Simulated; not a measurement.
A plane-wave DFT run (scalar-relativistic PAW potentials unless the input names others): input and command.

```yaml
crystal:
  lattice:
    - [1.6089458636, -4.9909953178, 0.0]
    - [1.6089458636, 4.9909953178, 0.0]
    - [0.0, 0.0, 4.3230877211]
  atoms:
    - { symbol: P, position: [0.1052825112, 0.8947174888, 0.9271259313] }
    - { symbol: P, position: [0.6052825112, 0.3947174888, 0.5728740687] }
    - { symbol: P, position: [0.8947174888, 0.1052825112, 0.0728740687] }
    - { symbol: P, position: [0.3947174888, 0.6052825112, 0.4271259313] }
basis:
  ecutwfc: 420
kpoints:
  mp_grid: { grid: [16, 16, 12] }
hamiltonian:
  xc: pbesol
  pseudopotentials: { kind: nc }
scf:
  occupations: { method: gaussian, width: 0.15 }
  max_iter: 75
output:
  forces: true
  eigenvalues: true
  stress: true
magnetization:
  spin_polarized: true
  spin_orbit: true
```

```bash
dft run input.yaml --threads 2 --pin off --max-ram 5120MiB --backend cpu --events-out ev --progress --plain --runs-dir out
```

Will this input run?

The program refuses it, because of spin-orbit coupling on scalar files and without noncollinear: true (magnetization: not typed → {"spin_polarized": true, "spin_orbit": true}; hamiltonian.pseudopotentials: not typed → {"kind": "nc"}). Without those keys it is accepted.

Abridged log:
```
Error: 2 input errors — fix all and re-run
  1. inconsistent input (magnetization.spin_orbit, magnetization.noncollinear): true requires noncollinear: true — spin–orbit coupling acts on 2-spinor wavefunctions; set both flags
  2. inconsistent input (magnetization.spin_orbit, hamiltonian.pseudopotentials.kind): true requires a fully-relativistic hamiltonian.pseudopotentials.kind (nc_fr or paw_fr), or kind: all_electron without datasets and paw, which then solves Dirac's equation on LAPW. paw_fr resolves this project's PAW files (source: dft) by j as it reads them
```